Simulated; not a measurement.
Energy ranking of OsCl4 structures

Method: DFT PBE, scalar-relativistic, plane waves, PAW. Settings: cutoff 420 eV, Γ-centred meshes no coarser than 0.19 Å⁻¹ for metals and 0.3 Å⁻¹ for insulators (2π included), Gaussian smearing.

Temperature and zero-point effects are left out. Only the structures computed here compete, so a lower one can exist. No dispersion correction is applied, so the spacing between layers, chains or molecules is poorly fixed, and with it the volume and density (OsCl4 Cmmm, OsCl4 I-43m). Spin–orbit coupling is left out. Magnetic atoms first started from parallel or listed moments, and other orders weren't tried. A dash marks a run without spin. The functional can misorder magnetic and non-magnetic phases.

```csv
#,started from,space group,atoms,V (Å³/atom),ΔE (meV/atom),gap on mesh (eV),net m per atom / largest site m (μB)
1,database cell,Cmmm (No. 65),5,30.4,0,0.58,0.40 / 1.01
2,sites of a reported SiF4 cell,I-43m (No. 217),5,46.8,244,0.83,-
```

The lowest structure: Space group Cmmm (No. 65), orthorhombic, a = 8.546 Å, b = 9.780 Å, c = 3.633 Å. Os has 6 Cl at 2.27–2.39 Å; around Cl on Wyckoff site j (2 atoms of the primitive cell) lie 2 Os at 2.39 Å; around Cl on Wyckoff site g (2 atoms of the primitive cell) lie 1 Os at 2.27 Å. Its energy against the elements is -0.444 eV/atom. Energies over the elements count from the lowest elemental structures computed at the same level (Cl₂ as a molecule), with no empirical corrections.

```cif
data_structure
_symmetry_space_group_name_H-M 'Cmmm'
_symmetry_Int_Tables_number 65
_cell_length_a 8.5460
_cell_length_b 9.7800
_cell_length_c 3.6326
_cell_angle_alpha 90.000
_cell_angle_beta 90.000
_cell_angle_gamma 90.000
_cell_volume 303.61
loop_
_atom_site_label
_atom_site_type_symbol
_atom_site_symmetry_multiplicity
_atom_site_Wyckoff_symbol
_atom_site_fract_x
_atom_site_fract_y
_atom_site_fract_z
_atom_site_occupancy
Os1 Os 2 a 0.00000 0.00000 0.00000 1
Cl1 Cl 4 j 0.50000 0.65939 0.50000 1
Cl2 Cl 4 g 0.26593 0.00000 0.00000 1
```

The second: Space group I-43m (No. 217), cubic, a = 7.764 Å. Os is coordinated by 4 Cl at 2.20 Å; around Cl lie 1 Os at 2.20 Å.

Timing: 6 of the runs behind this (inputs of 2 to 5 atoms) took 5.9 to 94 s of wall time each (median 18 s), on one thread of Arm Neoverse V2 (where recorded). Among them: PBE relaxation (2 atoms), 20 s; PBE cell relaxation (3 runs, 2 to 5 atoms), 17 to 94 s each. Launch command of the longest: `dft run input.yaml --threads 1 --pin off --max-ram 2560MiB --backend cpu --events-out ev --progress --plain --runs-dir out`. This isn't a like-for-like benchmark. Some hosts were shared with other jobs. The program was a development build.
